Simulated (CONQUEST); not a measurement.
BIr, 4 atoms in the cell. The typed cell holds 4 atoms: a = 2.703 Å, b = 3.042 Å, c = 5.269 Å, α = 90.00°, β = 90.00°, γ = 90.00°. The cell comes from a database or a generator and needn't be the stable form of this composition. The cell isn't the ideal one: atoms moved at random, drawn with an rms of 0.1 Å.

| Property | Result |
| --- | --- |
| Program | CONQUEST 1.3 |
| Task | single point |
| Functional | B86bPBE |
| Potentials or basis | PseudoDojo NC PBE, SZP, multi-site functions of range 6.5 bohr, grid cutoff 100 Ha |
| k mesh | 6 × 6 × 3 |
| Occupations | fermi-dirac, width 0.1 eV |
| Spin | no spin polarisation |
| Solver | diagonalisation |
| SCF tolerance | 1e-06 |

Potentials or basis: PseudoDojo NC PBE, SZP, multi-site functions of range 6.5 bohr, grid cutoff 100 Ha.

Command:

```bash
$ Conquest
```

Hardware: 1 thread of Intel(R) Xeon(R) 6975P-C (Granite Rapids) (shared host).

Question: Estimate the wall time of this run.

Answer: It took 40 s on 1 thread of Intel(R) Xeon(R) 6975P-C (Granite Rapids), with other jobs on the host, peak memory 0.45 GiB. Counts: scf iterations 7, k points 56, basis 44.
